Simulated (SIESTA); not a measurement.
ThIr2:

```
Th Ir
1.0
     0.00000    3.82100    3.82100
     3.82100    0.00000    3.82100
     3.82100    3.82100    0.00000
Th Ir
2 4
Direct
  0.75000 0.75000 0.75000
  0.50000 0.50000 0.50000
  0.12500 0.62500 0.12500
  0.12500 0.12500 0.62500
  0.62500 0.12500 0.12500
  0.12500 0.12500 0.12500
```

| Item | Value |
| --- | --- |
| Program | SIESTA 5.4.2 |
| Task | relaxation of cell and atoms |
| Functional | PBE |
| Potentials or basis | PseudoDojo 0.4 standard with unnamed-code NC actinides (PBE files) |
| Basis | DZDP (energy shift 0.003 Ry; two zetas on semicore shells) |
| Grid cutoff | 800 Ry |
| Energy shift | 0.003 Ry |
| k mesh | 6 × 6 × 6 |
| Occupations | fermi-dirac, width 0.05 eV |
| Spin | no spin polarisation |

At the start: pressure 19.5 GPa; volume 18.60 Å³/atom.

Problem. Where does the relaxation end?

Solution. Over 4 steps the energy falls by 81.9 meV/atom and the volume is 20.05 Å³/atom (+7.8 %); space group Fd-3m (No. 227, to 0.05 Å).

Step by step:
| step | energy change (eV) | largest force (eV/Å) | pressure (GPa) | volume (Å³) |
| --- | --- | --- | --- | --- |
| 1 | 0.0000 | 0.0000 | 19.49 | 111.57 |
| 2 | -0.3500 | 0.0000 | 10.12 | 115.48 |
| 3 | -0.4738 | 0.0002 | -3.16 | 121.93 |
| 4 | -0.4911 | 0.0001 | 0.08 | 120.31 |

Final structure:
```cif
data_structure
_symmetry_space_group_name_H-M 'P 1'
_symmetry_Int_Tables_number 1
_cell_length_a 5.5412
_cell_length_b 5.5412
_cell_length_c 5.5412
_cell_angle_alpha 60.000
_cell_angle_beta 60.000
_cell_angle_gamma 60.000
_cell_volume 120.31
loop_
_atom_site_label
_atom_site_type_symbol
_atom_site_fract_x
_atom_site_fract_y
_atom_site_fract_z
_atom_site_occupancy
Th1 Th 0.75000 0.75000 0.75000 1
Th2 Th 0.50000 0.50000 0.50000 1
Ir1 Ir 0.12500 0.62500 0.12500 1
Ir2 Ir 0.12500 0.12500 0.62500 1
Ir3 Ir 0.62500 0.12500 0.12500 1
Ir4 Ir 0.12500 0.12500 0.12500 1
```

Caveat: short orbitals over semicore shells can move pressures by several GPa; the basis of atomic orbitals isn't converged, which shifts pressures, moduli and gaps.

A run of the PBE cell relaxation behind this (6 atoms in its input) needed 20 min (wall time) on one thread of Arm Neoverse V2. Command: `siesta ThIr2.fdf > ThIr2.out 2>&1`. The host was shared, so the time is rough.
